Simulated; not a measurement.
Crystal: Sn2Ir.

```
Ir Sn
1.0
     0.00000    3.16900    3.16900
     3.16900    0.00000    3.16900
     3.16900    3.16900    0.00000
Ir Sn
1 2
Cartesian
  0.0000 0.0000 0.0000
  4.7535 4.7535 4.7535
  1.5845 1.5845 1.5845
```

Base run:

* Program: an electronic-structure code
* Functional: r2SCAN
* Potentials or basis: built-in PAW
* Cutoff: 500 eV
* Density cutoff: 2000 eV
* k mesh: 5 × 5 × 5
* Occupations: fermi-dirac, width 0.05 eV
* Spin: spin-orbit coupling, no magnetisation

Its results: band gap on the k mesh none (metal or under the smearing width); pressure 1.4 GPa.

Task: After a change of settings the same cell gave: band gap on the k mesh none (metal or under the smearing width); pressure -1.9 GPa. Which change was it?
A. k mesh from 5 × 5 × 5 to 7 × 7 × 7; spin from spin-orbit coupling, no magnetisation to no spin polarisation; potential files from those of the base run to others of the same set
B. functional from r2SCAN to LDA; cutoff from 500 eV to 420 eV; density cutoff from 2000 eV to 1680 eV
C. functional from r2SCAN to PBEsol; cutoff from 500 eV to 420 eV; density cutoff from 2000 eV to 1680 eV

Result: B.

Caveats: the PAW data sets come from PBE, with cores solved anew for the run's functional, which leaves a small shift of forces and pressure.

Not every run made on this cell is shown here.

Wall times with 3 atoms in the input: r2SCAN band structure, 11 s; LDA band structure with spin-orbit coupling, 64 s; PBEsol band structure with spin-orbit coupling, 66 s; r2SCAN band structure with spin-orbit coupling, 1.8 min. They ran on one thread of Intel Xeon at 2.3 GHz. This isn't a like-for-like benchmark. The hosts were shared with other jobs. The program was a development build.
